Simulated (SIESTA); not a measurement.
# AlAs under changes of volume

One of the cells (22.675 Å³/atom); the others are scaled copies at fixed shape and fractional positions:

```
As Al
1.0
     0.00000    2.83040    2.83040
     2.83040    0.00000    2.83040
     2.83040    2.83040    0.00000
As Al
1 1
Direct
  0.75000 0.75000 0.75000
  0.00000 0.00000 0.00000
```

```yaml
Program: SIESTA 5.4.2
Functional: PBE
Potentials_or_basis: SG15 1.2 with PseudoDojo 0.4 standard (PBE files)
Basis: DZP (energy shift 0.002 Ry; radii capped at 9.5 bohr)
Grid_cutoff: 500 Ry
Energy_shift: 0.002 Ry
k_mesh: 8 × 8 × 8
Occupations: fermi-dirac, width 0.05 eV
Spin: no spin polarisation
```

```tsv
volume (Å³/atom)	energy over the lowest point (meV/atom)	pressure (GPa)	gap on the mesh (eV)
21.314	66.61	9.4	1.33
21.768	43.12	7.3	1.37
22.221	25.24	5.4	1.41
22.675	?	?	?
23.128	4.20	2.1	1.47
23.582	0.19	0.7	1.50
24.035	0.00	-0.6	1.53
```

Problem. What does the run at 22.675 Å³/atom give?

Solution. Energy over the lowest point 12.42 meV/atom; pressure 3.7 GPa; gap on the mesh 1.44 eV.

Worked out: A Birch-Murnaghan fit of order 3 (a polynomial in V^(-2/3)) to the other rows has its minimum at 23.83 Å³/atom with B0 = V·E''(V) = 67 GPa and B' = 3.9. It gives 12.40 meV/atom at 22.675 Å³/atom, against the run's 12.42, and -dE/dV = 3.7 GPa, against 3.7. A straight line through the other rows of the gap, of slope 1.64 eV per unit of ln V, gives 1.44 eV, against the run's 1.44.

Energies are extrapolated to zero smearing.


A mesh can miss the band edges. Spin-orbit coupling on As is left out.

Timing: 7 timed runs behind this (PBE single point; inputs of 2 atoms) took 36 to 42 s of wall time each (median 38 s), on one thread of Arm Neoverse V1. Launch command of the longest: `siesta < AlAs.fdf > AlAs.out 2>&1`. The hosts were shared, so the times are rough.
